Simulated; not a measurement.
TlI (started from an entry of an open crystallographic database), relaxed with r2SCAN+rVV10, was run in a PAW code under altered settings. All numbers are computed, without spin polarisation but where a row says otherwise.

```xyz
4
Lattice="2.2872 -6.4211 0.0000 2.2872 6.4211 0.0000 0.0000 0.0000 5.2016" Properties=species:S:1:pos:R:3 pbc="T T T"
Tl    2.2872   -1.3355    1.3004
Tl    2.2872    1.3355    3.9012
I     2.2872   -4.6553    1.3004
I     2.2872    4.6553    3.9012
```

The base run's other keys:
```yaml
kpoints:
  mp_grid: { grid: [4, 4, 2] }
hamiltonian:
  xc: hse06
scf:
  occupations: { method: fixed }
  n_extra_bands: 5
```

It takes 14 iterations with 3019 plane waves at 420 eV and 14 k points, and leaves a mean stress of +1.16 GPa. The gap over this mesh is 2.929 eV. It ran on 4 threads of Arm Neoverse V1 (shared host).

Outcomes, with energy and stress as changes against the base:
```
                                      setting            outcome  ΔF (meV/atom)  Δ mean stress (GPa)  gap on the mesh (eV)  iterations  wall time
hamiltonian.xc: r2scan50 (cutoff then 500 eV)          converged              –                 -0.3                 5.011          18       68 s
        PBE hybrid, exx coeff 0.2, unscreened          converged              –                  0.0                 3.307          13       29 s
                         scf.mixing.beta: 5.0            refused              –                    –                     –           –     0.02 s
                           basis.ecutwfc: 160  converged, warned         +34404                 +3.8                 3.516          15      8.3 s
```
A dash marks a value that wasn't obtained or can't be compared. Stress is positive in compression. The base took 29 s. The base's mesh is coarse for a hybrid, so its own values aren't converged.

- hamiltonian.xc: r2scan50. The cutoff follows the functional, from 420 to 500 eV. The mean stress moves by -0.3 GPa and the gap on the mesh by +2.082 eV (to 5.011). It's another functional on the same cell, so totals aren't comparable.
- PBE hybrid, exx coeff 0.2, unscreened. That is 20 % exact exchange, at all ranges, against HSE06's 25 % screened at 0.208 1/Å. The mean stress moves by 0.0 GPa and the gap on the mesh by +0.378 eV (to 3.307). Totals of different functionals aren't comparable.
- scf.mixing.beta: 5.0. The program doesn't start. Error: invalid value for `scf.mixing.beta`: must be finite and in (0, 1]; got 5
- basis.ecutwfc: 160. 691 plane waves in place of 3019. The free energy moves by +34404 meV an atom, the mean stress by +3.8 GPa and the gap on the mesh by +0.587 eV (to 3.516). The basis is too small: these are errors of the cutoff. Warned: cutoff below recommended.

Spin-orbit coupling is left out; in compounds of Pb, Bi, Tl or Hg it can lower a gap by up to about 1 eV, split its edges or invert the bands.

The stress of a hybrid is loosely converged in these runs.

The meshes of the hybrids are coarse, so their gaps aren't converged to the digits shown.
